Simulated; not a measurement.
Straining Ta$_{2}$C

Computed with DFT PBE, scalar-relativistic, plane waves, PAW. Settings: 420 eV cutoff, 15×15×8 k-mesh, Gaussian smearing of 0.10 eV, no spin polarisation.

Reference structure (relaxed):

```yaml
crystal:
  lattice:
    - [3.12161, 0.00000, 0.00000]
    - [-1.56081, 2.70339, 0.00000]
    - [0.00000, 0.00000, 4.96161]
  atoms:
    - { symbol: Ta, position: [0.33333, 0.66667, 0.25289] }
    - { symbol: Ta, position: [0.66667, 0.33333, 0.74711] }
    - { symbol: C, position: [0.00000, 0.00000, 0.00000] }
```

Deformation: uniaxial strain along c, with the lengths of a and b and the atoms relaxed and the angles held, all within the symmetry that the strain leaves. Energies are extrapolated to zero smearing. Stress is positive in compression, on the Cartesian axes of the cell above.

Spin–orbit coupling is left out, which can shift energies with elements as heavy as these.

```tsv
strain (%)	ΔE (meV/atom)	a (Å)	b (Å)	c (Å)	σxx (GPa)	σyy (GPa)	σzz (GPa)
-3.0	18.4	3.144	3.144	4.813	0.01	0.01	14.03
-2.0	?	?	?	4.862	?	?	?
-1.0	2.0	3.129	3.129	4.912	0.00	0.00	4.57
+0.0	0.0	3.122	3.122	4.962	0.02	0.02	0.05
+1.0	1.9	3.115	3.115	5.011	0.00	0.00	-4.25
+2.0	7.3	3.108	3.108	5.061	0.00	0.00	-8.27
+3.0	?	?	?	5.110	?	?	?
```

Question: Fill in the row at -2.0 %.

Answer: ΔE 8.1 meV/atom; a 3.136 Å; b 3.136 Å; σxx 0.00 GPa; σyy 0.00 GPa; σzz 9.22 GPa.

Question: Fill in the row at +3.0 %.

Answer: ΔE 16.2 meV/atom; a 3.102 Å; b 3.102 Å; σxx 0.00 GPa; σyy 0.00 GPa; σzz -12.10 GPa.

Wall times with 3 atoms in the input, where recorded: PBE single point, 5.8 s; PBE cell relaxation (6 runs), 76 to 87 s each. They ran on one thread (processor not recorded). Launch command of the longest: `dft run input.yaml --threads 1 --pin off --max-ram 1331MiB --backend cpu --events-out ev --progress --plain --runs-dir out`. Each time covers all that its run computed. The program was a development build.
